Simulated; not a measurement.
Does relaxation matter for the field gradients of AlP with Ge replacing P?

Start: a supercell of AlP (zinc blende type, F-43m) built from a COD entry (the entry's cell lengths or inner coordinates differ somewhat from later room-temperature determinations), with all atoms left at the host's positions.

```cif
data_Al27GeP26
_symmetry_space_group_name_H-M 'F-43m'
_symmetry_Int_Tables_number 216
_cell_length_a 16.3530
_cell_length_b 16.3530
_cell_length_c 16.3530
_cell_angle_alpha 90.000
_cell_angle_beta 90.000
_cell_angle_gamma 90.000
loop_
_atom_site_label
_atom_site_type_symbol
_atom_site_symmetry_multiplicity
_atom_site_Wyckoff_symbol
_atom_site_fract_x
_atom_site_fract_y
_atom_site_fract_z
Al1 Al 16 e 0.4167 0.0833 0.4167
Al3 Al 24 g 0.7500 0.0833 0.7500
Al5 Al 48 h 0.7500 0.9167 0.5833
Al14 Al 4 d 0.7500 0.7500 0.7500
Al18 Al 16 e 0.0833 0.5833 0.9167
Ge Ge 4 a 0.5000 0.0000 0.5000
P29 P 48 h 0.6667 0.0000 0.6667
P32 P 16 e 0.8333 0.8333 0.6667
P36 P 16 e 0.1667 0.6667 0.8333
P42 P 24 f 0.0000 0.6667 0.0000
```

One atom of each set is listed; the run and its k-mesh use a cell of 54 atoms with edges of 11.56, 11.56, 11.56 Å.

Computed with an electronic-structure code: DFT, PBE, plane waves and PAW, scalar-relativistic, 420 eV cutoff, Γ-centred 2×2×2 k-points, Fermi–Dirac smearing 0.01 eV, cell charge -1.

The largest force at the start is 0.27 eV/Å. Relaxing the ions at fixed cell moves them by 0.018 Å at most (atom 29, P) and 0.011 Å rms.

```csv
site,moved (Å),first shell before,first shell after,V_zz before (10²¹ V/m²),η before
Al1,0.010,"1 Ge at 2.36 Å, 3 P at 2.36 Å","3 P at 2.37 Å, 1 Ge at 2.37 Å",-2.15,0.00
Al3,0.009,4 P at 2.36 Å,4 P at 2.34–2.36 Å,0.25,0.13
Al5,0.012,4 P at 2.36 Å,4 P at 2.36–2.37 Å,0.14,0.97
Al18,0.003,4 P at 2.36 Å,4 P at 2.36 Å,-0.027,0.00
Ge,0.000,4 Al at 2.36 Å,4 Al at 2.37 Å,0.00,–
P29,0.018,4 Al at 2.36 Å,4 Al at 2.34–2.37 Å,-1.07,0.21
P32,0.003,4 Al at 2.36 Å,4 Al at 2.36 Å,0.24,0.00
P36,0.004,4 Al at 2.36 Å,4 Al at 2.36 Å,0.27,0.00
P42,0.003,4 Al at 2.36 Å,4 Al at 2.36–2.37 Å,0.11,0.15
```

(1) What are V_zz and η after the relaxation?

Answers

(1) 

```csv
site,V_zz after,η after,change of V_zz
Al1,-2.12,0.00,+0.03
Al3,0.44,0.37,+0.19
Al5,-0.25,0.60,–
Al18,-0.046,0.00,-0.02
Ge,0.00,–,0.00
P29,-1.09,0.19,-0.02
P32,0.16,0.00,-0.08
P36,0.20,0.00,-0.07
P42,-0.089,0.56,–
```

The largest change of V_zz along a kept axis is on Al3, from 0.25 to 0.44. In per cent, |V_zz| changes by -1 on Al, +2 on P (all sites that start above 0.5). Where |V_zz| stays above 0.1 and the axes keep their order, η moves most on Al3, from 0.13 to 0.37. On Al5, P42 the largest principal value lies along another axis in the second run, so the two V_zz can't be compared directly. Other sites without a gradient aren't listed.

The defect repeats with the cell of 54 atoms, so it feels its images: sites between two images don't show the values beside a lone defect, and zeros or small values of η there can come from the images' arrangement. A uniform background compensates the cell's charge.
Before: With a gap of 1.0 eV on this mesh, small gradients can still move by 0.1 × 10²¹ V/m² or more as the k-mesh gets denser. The neighbours have not yet relaxed around the defect (largest force 0.27 eV/Å), so a real crystal will differ.
After: The relaxation keeps the site symmetry -43m of the start, so the impurity can't leave its site; a start off the site could end lower.

Of two timed runs behind this (inputs of 54 atoms), the shorter took 69 s of wall time and the longer 2.1 min, on one thread of Arm Neoverse V1. Launch command: `dft run input.yaml --threads 1 --pin off --max-ram 3072MiB --backend cpu --events-out ev --progress --plain --runs-dir out`. The machines were shared, and the program was a development build.
